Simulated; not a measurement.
## GeI2 at several levels of theory

One geometry, relaxed with PBE, and single points on it; plane waves with PAW potentials, scalar-relativistic unless the row names spin-orbit coupling. No spin polarisation. Meshes are on the primitive cell of 3 atoms. Gaps are the least over mesh and band path; pressure is positive in compression. Smearing is Gaussian, 0.02 eV.

```cif
data_structure
_symmetry_space_group_name_H-M 'P-3m1'
_symmetry_Int_Tables_number 164
_cell_length_a 4.3029
_cell_length_b 4.3029
_cell_length_c 7.7812
_cell_angle_alpha 90.000
_cell_angle_beta 90.000
_cell_angle_gamma 120.000
_cell_volume 124.76
loop_
_atom_site_label
_atom_site_type_symbol
_atom_site_symmetry_multiplicity
_atom_site_Wyckoff_symbol
_atom_site_fract_x
_atom_site_fract_y
_atom_site_fract_z
_atom_site_occupancy
Ge1 Ge 1 a 0.00000 0.00000 0.00000 1
I1 I 2 d 0.33333 0.66667 0.22395 1
```

```json
{"level": "PBE", "cutoff (eV)": "420", "k mesh": "9×9×4", "gap (eV)": "2.01", "pressure (GPa)": "0.0", "rough cost with bands (core-min)": "0.9"}
{"level": "r2SCAN", "cutoff (eV)": "500", "k mesh": "9×9×4", "gap (eV)": "2.31", "pressure (GPa)": "-0.6", "rough cost with bands (core-min)": "1.5"}
{"level": "PBE with spin-orbit coupling", "cutoff (eV)": "420", "k mesh": "9×9×4", "gap (eV)": "1.91", "pressure (GPa)": "0.1", "rough cost with bands (core-min)": "3"}
{"level": "LDA", "cutoff (eV)": "420", "k mesh": "9×9×4", "gap (eV)": "1.90", "pressure (GPa)": "-2.4", "rough cost with bands (core-min)": "0.9"}
```

Spin-orbit coupling is left out except in a row that names it, which matters for the bands of heavy elements. Each cell of GeI2 holds layers, and where no dispersion correction was added their binding is poorly described.

Hardware for the timed runs behind this: one thread of Arm Neoverse V1 or Arm Neoverse V2. The hosts were shared with other jobs. The program was a development build.
